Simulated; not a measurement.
# CaF$_{2}$ (Fm-3m), a vibration from a frozen displacement

The calculation used DFT PBE, scalar-relativistic, plane waves, PAW. Settings: plane waves to 420 eV, k-mesh 8×8×8 (Γ-centred), Gaussian smearing 0.05 eV. No spin polarisation. Energies are free energies at this smearing, counted from the undisturbed cell; pressure is positive in compression.

The undisturbed cell (relaxed at this level):

```
CELL_PARAMETERS angstrom
0.00000 2.75522 2.75522
2.75522 0.00000 2.75522
2.75522 2.75522 0.00000
ATOMIC_POSITIONS crystal
Ca 0.00000 0.00000 0.00000
F 0.25000 0.25000 0.25000
F 0.75000 0.75000 0.75000
```

Every Ca atom is moved by x along the Cartesian unit vector (0.577, -0.577, -0.577); the cell and all other atoms stay fixed. The cell's volume is 41.83 Å³; the moved atoms weigh 40.078 u together and the others 37.997 u. Some rows repeat others by symmetry and weren't run.

| x (Å) | ΔE (meV/cell) | total force on the moved atoms along the move (eV/Å) | pressure (GPa) |
| --- | --- | --- | --- |
| -0.2000 | 81.34 | 0.8797 | 1.5325 |
| -0.1750 | 61.10 | 0.7422 | 1.1690 |
| -0.1500 | 44.14 | 0.6159 | 0.8586 |
| -0.1250 | 30.22 | 0.4992 | 0.5995 |
| -0.1000 | 19.12 | 0.3902 | 0.3896 |
| -0.0750 | 10.66 | 0.2875 | 0.2281 |
| -0.0500 | 4.70 | 0.1891 | 0.1134 |
| -0.0250 | 1.17 | 0.0939 | 0.0449 |
| 0.0000 | 0.00 | 0.0000 | 0.0224 |
| 0.0250 | 1.17 | -0.0939 | 0.0449 |
| 0.0500 | 4.70 | -0.1891 | 0.1134 |
| 0.0750 | 10.66 | -0.2875 | 0.2281 |
| 0.1000 | 19.12 | -0.3902 | 0.3896 |
| 0.1250 | 30.22 | -0.4992 | 0.5995 |
| 0.1500 | 44.14 | -0.6159 | 0.8586 |
| 0.1750 | 61.10 | -0.7422 | 1.1690 |
| 0.2000 | 81.34 | -0.8797 | 1.5325 |

Question: What frequency belongs to this motion?

Answer: The force constant is k = −dF/dx = 3.755 eV/Å², from the parabola through x = -0.0250, 0 and 0.0250. In every cell the moved atoms swing against the rest, so the mass is μ = m₁m₂/(m₁ + m₂) = 19.505 u, and ν̃ = 521.5 cm⁻¹ × √(|k|/μ) = 229 cm⁻¹. To first order in x, and within 1 %, the force on every atom lies along the move and, within each of the two groups, in proportion to the atom's mass, so this is itself a mode at the zone centre of this cell, taken without macroscopic field (the transverse frequency in a polar insulator).

Question: How far does the harmonic law reach?

Answer: At x = -0.200 Å, kx²/2 = 75.10 meV against the computed 81.34 meV (+8.3 %): the well stiffens in this direction at large amplitude.

Question: The pressure changes with x². What does that say about the frequency under compression?

Answer: With E = k(V)x²/2, k ∝ V^(−2γ) and x scaling with the cell as V^(1/3), P − P0 = −∂E/∂V = (2γ − 2/3) ΔE/V. At x = 0.0500 Å, V(P − P0) = 41.83 × 0.09095 / 160.2 eV = 23.75 meV and ΔE = 4.70 meV, so γ = 1/3 + V(P − P0)/(2ΔE) = 2.86. This is the Grüneisen parameter of the motion under uniform scaling of the cell: shrinking the cell evenly by 1 % in volume raises the frequency by about 2.86 %.

Cost: 9 runs of about 0.59 core-minutes in all, on AMD EPYC 7R43 (Zen 3) (shared hosts).